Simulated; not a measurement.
TaN: hydrostatic pressure series

All numbers below come from DFT PBE, scalar-relativistic, plane waves, PAW. (420 eV cutoff, 16×16×16 k-mesh, Gaussian smearing of 0.10 eV, no spin polarisation)

Starting point, cell and atoms relaxed:

```
CELL_PARAMETERS angstrom
0.00000 2.20863 2.20863
2.20863 0.00000 2.20863
2.20863 2.20863 0.00000
ATOMIC_POSITIONS crystal
Ta 0.50000 0.50000 0.50000
N 0.00000 0.00000 0.00000
```

Cell and atoms are relaxed at each pressure within the symmetry of the start, at zero temperature, so transitions that lower the symmetry aren't seen. The k-mesh given is that at zero pressure and may differ at others. a, b and c are the lengths of the cell vectors above.

Spin–orbit coupling is left out, which can shift energies with elements as heavy as these.

| P (GPa) | V (Å³/atom) | V/V0 | a (Å) | b (Å) | c (Å) |
| --- | --- | --- | --- | --- | --- |
| -1 | 10.81 | 1.003 | 3.127 | 3.127 | 3.127 |
| 0 | 10.77 | 1.000 | 3.123 | 3.123 | 3.123 |
| 1 | 10.74 | 0.997 | 3.120 | 3.120 | 3.120 |
| 4 | 10.65 | 0.988 | 3.111 | 3.111 | 3.111 |
| 12 | 10.42 | 0.967 | 3.088 | 3.088 | 3.088 |
| 25 | 10.09 | 0.936 | 3.056 | 3.056 | 3.056 |
| 50 | 9.58 | 0.889 | 3.004 | 3.004 | 3.004 |
| 90 | 8.97 | 0.833 | 2.939 | 2.939 | 2.939 |

(1) What bulk modulus and pressure derivative fit these points?

Answers

(1) A third-order Birch–Murnaghan fit gives B0 = 331 GPa and B0' = 4.3.

This rock-salt form isn't the usual stable structure of the compound.

Timing: 8 of the runs behind this (inputs of 2 atoms) took 5.5 to 16 s of wall time each (median 13 s), on 1 to 2 threads of Arm Neoverse V2 or Intel Xeon Platinum 8259CL (Skylake/Cascade Lake). Of these: PBE cell relaxation, 5.5 s on 2 threads. Launch command of the longest: `dft run input.yaml --threads 1 --pin off --max-ram 2560MiB --backend cpu --events-out ev --progress --plain --runs-dir out`. The hosts were shared, so the times are rough. The program was a development build.
